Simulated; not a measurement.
# GaAs (F-43m): further runs

One crystal, GaAs, is run at these levels: PBEsol, r2SCAN+D4, PBE; tasks: equation of state, topological invariants.

Program: an electronic-structure code. These are calculated values, not measurements. Logs are shortened: lines on timing, memory, paths and dates and some standing lists are left out, and cuts for length are marked.

**Experimental background.**

“Evidence of valence band perturbations in GaAsN/GaAs(001): A combined variable-angle spectroscopic ellipsometry and modulated photoreflectance investigation”, 2008, arxiv:0805.2212 reports, for a bulk crystal of GaAs at 300 K: band gap 1.412 ± 0.01 eV (direct).

The results are compared with them further down.

## 1. Starting point

Symmetry: F-43m, No. 216, cubic system. The conventional cell has a = 5.654 Å, b = 5.654 Å, c = 5.654 Å, α = 90.00°, β = 90.00°, γ = 90.00°. As (site symmetry -43m) has 4 Ga at 2.45 Å as nearest neighbours. Around Ga (site symmetry -43m) lie 4 As at 2.45 Å.

## 2. Equation of state, PBEsol

Contents of run.py:

```python
import json

import ase.io
import numpy as np
from ase.calculators.calculator import CalculationFailed, Calculator
from ase.stress import full_3x3_to_voigt_6_stress
from ase.units import GPa
from ase.eos import EquationOfState

import dft as az

class DftCalculator(Calculator):
    implemented_properties = ["energy", "free_energy", "forces", "stress", "magmom"]

    def calculate(self, atoms, properties, system_changes):
        super().calculate(atoms, properties, system_changes)
        structure = atoms.copy()
        structure.set_constraint()
        structure.set_momenta(None)
        structure.set_masses(None)
        outcome = (
            az.Crystal.from_ase(structure)
            .calculation()
            .basis(xc_grid=2)
            .kpoints(8, 8, 8)
            .functional("pbesol")
            .pseudopotentials(kind="nc", accuracy="stringent", xc_functional="pbesol")
            .scf(algorithm="density_mixing", tolerance=2e-10)
            .occupations(method="fermi_dirac", width=0.01)
            .forces()
            .stress()
            .run(threads=2)
        )
        if not outcome.report["converged"]:
            raise CalculationFailed("SCF not converged")
        report = outcome.report
        self.results = {
            "free_energy": report["lagrangian_ev"],
            "energy": report["lagrangian_ev"],
            "forces": np.array(report["forces_ev_ang"]),
            "stress": -GPa * full_3x3_to_voigt_6_stress(report["stress_gpa"]),
            "magmom": report["magnetization_mub"],
        }

np.set_printoptions(precision=5, suppress=True, linewidth=110)
atoms = ase.io.read("POSCAR", format="vasp")
atoms.calc = DftCalculator()
cell = atoms.cell.copy()
volumes, energies = [], []
for x in (0.94, 0.96, 0.98, 1.0, 1.02, 1.04, 1.06):
    atoms.set_cell(cell * x ** (1 / 3), scale_atoms=True)
    volumes.append(atoms.get_volume() / len(atoms))
    energies.append(atoms.get_potential_energy() / len(atoms))
    print(f"x {x:.2f}  V = {volumes[-1]:.4f} A^3/atom  E = {energies[-1]:.6f} eV/atom  P = {-atoms.get_stress()[:3].mean() / GPa:.3f} GPa")
v0, e0, b0 = EquationOfState(volumes, energies, eos="sjeos").fit()
print(f"V0 = {v0:.4f} A^3/atom, E0 = {e0:.6f} eV/atom, B0 = {b0 / GPa:.2f} GPa")
```

Contents of POSCAR:

```
GaAs
1.0
    0.0000000000      2.8268500000      2.8268500000
    2.8268500000      0.0000000000      2.8268500000
    2.8268500000      2.8268500000      0.0000000000
As Ga
1 1
Direct
    0.7500000000      0.7500000000      0.7500000000
    0.0000000000      0.0000000000      0.0000000000
```

Potentials or basis: PseudoDojo PBEsol stringent.

The run is started by

```console
$ python run.py
```

What it wrote:

```text
DeckWarning: basis.ecutwfc = 1551.049016 eV, auto-derived from the records' recommended cutoffs: set by Ga (normal level)
PlacementWarning: RAYON_NUM_THREADS=2 ignored (pool sized by the plan → 2); use plan(threads=…)
x 0.94  V = 21.2342 A^3/atom  E = -7525.097553 eV/atom  P = 5.205 GPa
x 0.96  V = 21.6860 A^3/atom  E = -7525.109552 eV/atom  P = 3.341 GPa
x 0.98  V = 22.1378 A^3/atom  E = -7525.116576 eV/atom  P = 1.676 GPa
x 1.00  V = 22.5896 A^3/atom  E = -7525.119161 eV/atom  P = 0.187 GPa
x 1.02  V = 23.0414 A^3/atom  E = -7525.117775 eV/atom  P = -1.143 GPa
x 1.04  V = 23.4932 A^3/atom  E = -7525.112839 eV/atom  P = -2.331 GPa
x 1.06  V = 23.9450 A^3/atom  E = -7525.104762 eV/atom  P = -3.354 GPa
FutureWarning: `sjeos` is an old EOS name. Use `sj` instead. The old EOS names will be removed in ASE 3.30.0.
V0 = 22.6495 A^3/atom, E0 = -7525.119193 eV/atom, B0 = 69.41 GPa
```

engine_input.yaml:

```text
crystal:
  lattice:
    - [0.0, 2.769142991422585, 2.769142991422585]
    - [2.769142991422585, 0.0, 2.769142991422585]
    - [2.769142991422585, 2.769142991422585, 0.0]
  atoms:
    - { symbol: As, position: [0.7500000000000001, 0.7500000000000001, 0.7500000000000001] }
    - { symbol: Ga, position: [0.0, 0.0, 0.0] }
basis:
  xc_grid: 2
kpoints:
  mp_grid:
    grid: [8, 8, 8]
hamiltonian:
  xc: pbesol
  pseudopotentials:
    kind: nc
    accuracy: stringent
    xc_functional: pbesol
scf:
  algorithm: density_mixing
  convergence:
    dr2_threshold: 2.0e-10
  occupations:
    method: fermi_dirac
    width: 0.01
output:
  forces: true
  stress: true
```

Run time: 47 s. Hardware: 2 threads of Arm Neoverse V2, shared host; peak memory 0.62 GiB.

What came out:

```
Equilibrium volume                      : 22.65 Å³/atom
Bulk modulus                            : 69 GPa
Pressure derivative of the bulk modulus : 4.7
```

Energy against volume, from the lowest point:
```csv
volume (Å³/atom),energy (meV/atom)
21.234,21.61
21.686,9.61
22.138,2.58
22.590,0.00
23.041,1.39
23.493,6.32
23.945,14.40
```

(Part 1 of 2 ends here.)
